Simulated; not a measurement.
The system is FeI2.

```
I Fe
1.0
     4.04000    0.00000    0.00000
    -2.02000    3.49874    0.00000
     0.00000    0.00000    6.75000
I Fe
2 1
Direct
  0.66667 0.33333 0.75000
  0.33333 0.66667 0.25000
  0.00000 0.00000 0.00000
```

- Program: an electronic-structure code
- Task: relaxation of cell and atoms
- Functional: PBE
- Dispersion: D3(BJ)
- Potentials or basis: built-in PAW
- Cutoff: 420 eV (not typed: the program's choice for these potentials)
- k mesh: 8 × 8 × 4
- Occupations: fermi-dirac, width 0.05 eV
- Spin: collinear spin, ferromagnetic start
- Starting moments: [0.0, 0.0, 3.0] μB

At the start: volume 31.80 Å³/atom.

Where does the relaxation end?

It ends after 8 steps and the volume is 30.30 Å³/atom (-4.7 %); space group P-3m1 (No. 164, to 0.05 Å); moment 4.00 μB per cell.

The path:
| step | energy change (eV) | largest force (eV/Å) | volume (Å³) |
| --- | --- | --- | --- |
| 1 | 0.0000 | 0.5808 | 95.41 |
| 2 | -0.0797 | 0.3372 | 90.76 |
| 3 | -0.0808 | 0.1237 | 91.24 |
| 4 | -0.0818 | 0.0692 | 91.06 |
| 5 | -0.0820 | 0.0554 | 90.77 |
| 6 | -0.0821 | 0.0096 | 90.95 |
| 7 | -0.0821 | 0.0029 | 90.89 |
| 8 | -0.0812 | 0.0028 | 90.89 |

Final structure:
```
I Fe
1.0
     3.96614    0.00000    0.00000
    -1.98307    3.43478    0.00000
     0.00000    0.00000    6.67210
I Fe
2 1
Direct
  0.66667 0.33333 0.75583
  0.33333 0.66667 0.24417
  0.00000 0.00000 0.00000
```

Caveat: the plane-wave basis is chosen anew once the cell has moved, so the energies of steps on either side of that aren't comparable.

The PBE+D3(BJ) cell relaxation behind this (3 atoms in its input) took 64 s on 2 threads of Arm Neoverse V2, with a peak memory of 0.49 GiB. The command was `dft run input.yaml --threads 2 --pin off --max-ram 5120MiB --backend cpu --events-out ev --progress --plain --runs-dir out`. The host was shared, so the time is rough. The program was a development build.
